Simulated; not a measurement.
**Bi: what changed settings do**

The reference input for the program (plane-wave DFT with PAW):

```yaml
crystal:
  lattice:
    - [3.488598, -3.132578, 0.0]
    - [3.488598, 3.132578, 0.0]
    - [-1.260235, 0.0, 3.11355]
  atoms:
    - { symbol: Bi, position: [0.246939, 0.246939, 0.142618] }
    - { symbol: Bi, position: [0.753061, 0.753061, 0.857382] }
basis:
  ecutwfc: 420
kpoints:
  mp_grid: { grid: [4, 4, 6] }
hamiltonian:
  xc: pbe
scf:
  occupations: { method: gaussian, width: 0.1 }
output:
  forces: true
  stress: true
  eigenvalues: true
```

Command:

```bash
dft run input.yaml --threads 1 --pin off --max-ram 1331MiB --backend cpu --events-out ev --progress --plain --runs-dir out
```

The run converges in 7 SCF iterations on 34 irreducible k-points: pressure -0.05 GPa, largest force 0.111 eV/Å, no gap.

The inputs are trials, many of them unsound on purpose. Their numbers show the effect of the settings and aren't properties of the material. Each trial's input is given as a difference from the reference's; energies are extrapolated to zero smearing where there is one, and pressure is positive in compression.

Trial 1:

```diff
 basis:
-  ecutwfc: 420
+  ecutwfc: 30
+  ecutrho_ratio: 5
 kpoints:
+  band_path: { path: [VBM, CBM], npoints: 5 }
 scf:
-  occupations: { method: gaussian, width: 0.1 }
+  occupations: { method: gaussian, width: 0.033 }
+  max_iter: 97
```

The run converges in 9 SCF iterations on 34 irreducible k-points: energy 639 eV per atom above the reference, pressure -1018 GPa (unreliable at so low a cutoff), largest force 5.187 eV/Å (unreliable too), no gap. It warns that the cutoff lies under the recommended one, 420 eV for these potentials.

Trial 2:

```diff
 crystal:
   atoms:
-    - { symbol: Bi, position: [0.246939, 0.246939, 0.142618] }
+    - { symbol: Bi, position: [0.246939, 0.246939, 0.142618], spin: -2.0 }
-basis:
-  ecutwfc: 420
+basis: {}
 scf:
+  lower_state_search: "off"
 output:
+  populations: true
+magnetization:
+  spin_polarized: true
```

The run converges in 13 SCF iterations on 34 irreducible k-points: the reference's energy to 0.01 meV per atom, pressure -0.05 GPa, largest force 0.111 eV/Å, no gap, cell moment 0.00 μB. It warns that the starting moments were lost.

Trial 3:

```diff
 basis:
-  ecutwfc: 420
+  ecutwfc: 480
 kpoints:
-  mp_grid: { grid: [4, 4, 6] }
+  mp_grid: { grid: [4, 3, 1] }
 hamiltonian:
-  xc: pbe
+  xc: r2scan
 scf:
+  mixing: { algorithm: msr1, beta: 0.077, preconditioner: kerker_dos }
+  max_iter: 80
```

The run converges in 7 SCF iterations on 7 irreducible k-points: pressure -5.66 GPa, largest force 0.686 eV/Å, no gap. It warns that the cutoff lies under the recommended one, 500 eV for these potentials; that the mesh lowers the symmetry.

Trial 4:

```diff
 crystal:
   atoms:
-    - { symbol: Bi, position: [0.753061, 0.753061, 0.857382] }
+    - { symbol: Bi, position: [0.753061, 0.753061, 0.857382], spin: 1.0 }
 basis:
-  ecutwfc: 420
+  ecutwfc: "0.4 keV"
+  ecutrho_ratio: 12
 kpoints:
-  mp_grid: { grid: [4, 4, 6] }
+  mp_grid: { grid: [1, 1, 2] }
+  band_path: { path: [VBM, CBM], npoints: 5 }
 scf:
+  lower_state_search: "off"
+  n_extra_bands: 12
+  eigensolver: { real_solve: false }
+  max_iter: 81
 output:
+  populations: true
+magnetization:
+  spin_polarized: true
```

The program refuses the input:

```text
Error: YAML parse error: error: line 10 column 12: unknown unit factor `keV`
```

Trial 5:

```diff
 basis:
+  ecutrho_ratio: 6
 kpoints:
-  mp_grid: { grid: [4, 4, 6] }
+  mp_grid: { kspacing: 1.2 }
+  band_path: { path: [[0, 0, 0], [0.5, 0, 0], [0.5, 0.5, 0.5]], npoints: 8 }
 hamiltonian:
-  xc: pbe
+  xc: lda
 scf:
+  mixing: { ndim: 4 }
+  initial_density: { chi_scale: 0, normalization: atom }
+  max_iter: 86
+magnetization:
+  spin_polarized: true
+  initial_magnetization: 4.0
+  spin_locking: { lock_magnetization: hard }
```

The run converges in 7 SCF iterations on 6 irreducible k-points: pressure 7.54 GPa, largest force 0.612 eV/Å, no gap, cell moment 4.00 μB. It warns that the SCF threshold is loose for the stress.

Trial 6 (strained):

```diff
 crystal:
   lattice:
-    - [3.488598, -3.132578, 0.0]
-    - [3.488598, 3.132578, 0.0]
-    - [-1.260235, 0.0, 3.11355]
+    - [3.4988568869, -3.2574379909, 0.1891201903]
+    - [3.3155549737, 3.0533036684, -0.0351196095]
+    - [-1.1621103697, -0.074567711, 3.0234671392]
-basis:
-  ecutwfc: 420
+basis: {}
```

The run converges in 7 SCF iterations on 52 irreducible k-points: energy 27.2 meV per atom above the reference, pressure 2.13 GPa, largest force 0.116 eV/Å, no gap.

Wall times with 2 atoms in the input, where recorded: LDA single point, 5.5 s; PBE single point (4 runs), 4 to 26 s each; r2SCAN single point, 6.1 s. They ran on one thread (processor not recorded). The times give a sense of scale, and aren't a controlled comparison. The program was a development build.
